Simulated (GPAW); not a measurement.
Wanted: an ASE script for a GPAW 26.7.0 run.

* Task: single point
* Functional: r2SCAN
* Potentials or basis: GPAW PAW data sets (gpaw-data 1.2.1)
* Cutoff: 600 eV
* Basis: pw
* k mesh: 6 × 5 × 3
* Occupations: gaussian, width 0.05 eV
* Spin: collinear spin, ferromagnetic start
* Starting moments: [0.4, 0.6, 0.0, 0.0] μB
* Fixed moment: 1 μB
* Hubbard terms: Cu d U = 7 eV
* Maxiter: 150

The structure of CuTe lies in POSCAR:

```
CuTe
1.0
    3.0999997600      0.0000000000      0.0000000000
    0.0000000000      4.0199996900      0.0000000000
    0.0000000000      0.0000000000      6.8599994700
Cu Te
2 2
Direct
    0.0000000000      0.5000000000      0.4490000000
    0.5000000000      0.0000000000      0.5510000000
    0.0000000000      0.0000000000      0.2230000000
    0.5000000000      0.5000000000      0.7770000000
```

These files were run (other wordings do the same):

run.py

```python
from ase.dft.bandgap import bandgap
from ase.io import read, write
from ase.units import GPa
from gpaw import GPAW, PW

atoms = read('POSCAR')
atoms.set_initial_magnetic_moments([0.4, 0.6, 0.0, 0.0])

calc = GPAW(mode=PW(600),
            xc='MGGA_X_R2SCAN+MGGA_C_R2SCAN',
            kpts={'size': (6, 5, 3), 'gamma': True},
            occupations={'name': 'methfessel-paxton', 'order': 0, 'width': 0.05, 'fixmagmom': True},
            setups={'Cu': ':d,7.0'},
            nbands=33,
            convergence={'density': 1e-05, 'energy': 1e-05},
            maxiter=150,
            txt='gpaw.txt')
atoms.calc = calc
energy = atoms.get_potential_energy()
forces = atoms.get_forces()
stress = atoms.get_stress()
calc.write('gs.gpw')
write('result.traj', atoms)
print(f'Energy: {energy:.6f} eV')
print('Forces (eV/A):')
print(forces.round(4))
print('Stress (GPa):', (stress / GPa).round(3))
print('Moments:', calc.get_magnetic_moments().round(3))
print('Fermi levels:', calc.get_fermi_levels().round(4), 'eV')
```

Potentials or basis: GPAW PAW data sets (gpaw-data 1.2.1), pw.

Launch:

```console
$ OMP_NUM_THREADS=1 python run.py
```

Results of the run:

```yaml
Pressure: 6.0 GPa
Largest_force: 0.461 eV/Å
Net_moment: 1.00 μB per cell
Site_moments: Cu +0.08; Te +0.23 μB
```

Caveat: with these Cu and Au data sets, volumes or pressures lay over 1.5 % or 2 GPa off other programs in two to four cells of ten; the gap line of the log is wrong at fixed moment; the PAW data sets were made with another functional, which shifts forces and pressure a little; the total moment is fixed, so each spin has its own Fermi level; the U is typed as a test and isn't derived for this compound.

It took 6.8 min on 1 thread of Arm Neoverse V1, on a shared host, peak memory 0.38 GiB.
